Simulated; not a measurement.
Ca3PN (started from an entry of an open crystallographic database), relaxed with r2SCAN: 5 runs in a plane-wave code, each a construction of maximally localised Wannier functions. It is cubic, Pm-3m (No. 221); conventional cell a = 4.699 Å, 20.76 Å³ an atom. Around Ca lie 2 N at 2.35 Å and 4 P at 3.32 Å; around P lie 12 Ca at 3.32 Å; around N lie 6 Ca at 2.35 Å. Calculated for a static, non-magnetic cell.

```
CELL_PARAMETERS angstrom
4.69932 0.00000 0.00000
0.00000 4.69932 0.00000
0.00000 0.00000 4.69932
ATOMIC_POSITIONS crystal
Ca 0.00000 0.50000 0.50000
Ca 0.50000 0.00000 0.50000
Ca 0.50000 0.50000 0.00000
P 0.00000 0.00000 0.00000
N 0.50000 0.50000 0.50000
```

Windows count from the top of the filled bands; a dash means that no such window was set (without an outer window there is no disentanglement). Rows marked drawn have settings drawn at random (some not listed).

```
functional  SCF mesh      trial orbitals  functions   mesh  window (eV)  frozen (eV)  settings  Ω total (Å²)  Ω invariant (Å²)  largest spread (Å²)  least projectability  interpolation miss of the model's filled bands (eV, to the nearest computed level)
       PBE     4×4×4  N s, N p, P s, P p          8  4×4×4            –            –     drawn         15.69             13.50                 2.44                  0.83                                                                               0.108
       PBE     4×4×4  N s, N p, P s, P p          8  6×6×6            –            –    chosen         16.56             14.37                 2.59                  0.83                                                                               0.048
       PBE     4×4×4            N p, P p          6  4×4×4            –            –    chosen         15.15             15.05                 3.16                  0.83                                                                               0.108
    r2SCAN     4×4×4  N s, N p, P s, P p          8  4×4×4            –            –    chosen         15.07             12.89                 2.34                  0.84                                                                               0.087
```

Task: Estimate from these rows what the further settings give.
```tsv
functional	SCF mesh	trial orbitals	functions	mesh	window (eV)	frozen (eV)	settings
r2SCAN	4×4×4	N p, P p	6	4×4×4	–	–	chosen
```

Result:
```json
{"functional": "r2SCAN", "SCF mesh": "4×4×4", "trial orbitals": "N p, P p", "functions": "6", "mesh": "4×4×4", "window (eV)": "–", "frozen (eV)": "–", "settings": "chosen", "Ω total (Å²)": "14.54", "Ω invariant (Å²)": "14.46", "largest spread (Å²)": "3.04", "least projectability": "0.84", "interpolation miss of the model's filled bands (eV, to the nearest computed level)": "0.086"}
```

Timing: 5 timed runs behind this (inputs of 5 atoms) took 2.5 to 5.2 s of wall time each (median 3.7 s), on 2 threads of AMD EPYC 7R13 (Zen 3). Launch command: `dft run input.yaml --threads 2 --pin off --max-ram 20275MiB --backend cpu --events-out ev --progress --plain --runs-dir out`. The hosts were shared with other jobs. The program was a development build.
